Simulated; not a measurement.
Take a crystal in which Al has been replaced by Ga on all its sites, with the cell rescaled by a rough guess (in some cases also distorted within its space group) and nothing relaxed:

```xyz
4
Lattice="1.3856 0.8000 4.8098 -1.3856 0.8000 4.8098 0.0000 -1.5999 4.8098" Properties=species:S:1:pos:R:3 pbc="T T T"
Li    0.0000    0.0000    0.0000
Ga    0.0000    0.0000    7.2148
O     0.0000    0.0000    3.8044
O     0.0000    0.0000   10.6252
```

These are results of DFT PBE, scalar-relativistic, plane waves, PAW, not measurements.

Plane waves to 420 eV, a k mesh through Γ of 12×12×12 on the computed 4-atom cell and Gaussian smearing (0.02 eV); no spin polarisation.

**Question.** Will this cell want to expand or contract, and how hard?

**Answer.** The pressure is 11.5 GPa (positive in compression), so the cell would expand.

**Question.** Is it a metal on this mesh?

**Answer.** No: the gap is 2.31 eV, the least direct gap 2.45 eV.

**Question.** What is its energy against the elements in their standard states?

**Answer.** -1.490 eV/atom at this unrelaxed geometry, with the elements in the same functional.

Timing: 4 timed runs behind this took 3.3 to 39 s of wall time each, on one thread (processor not recorded). Among them: PBE single point, 5.8 s. The program was a development build.
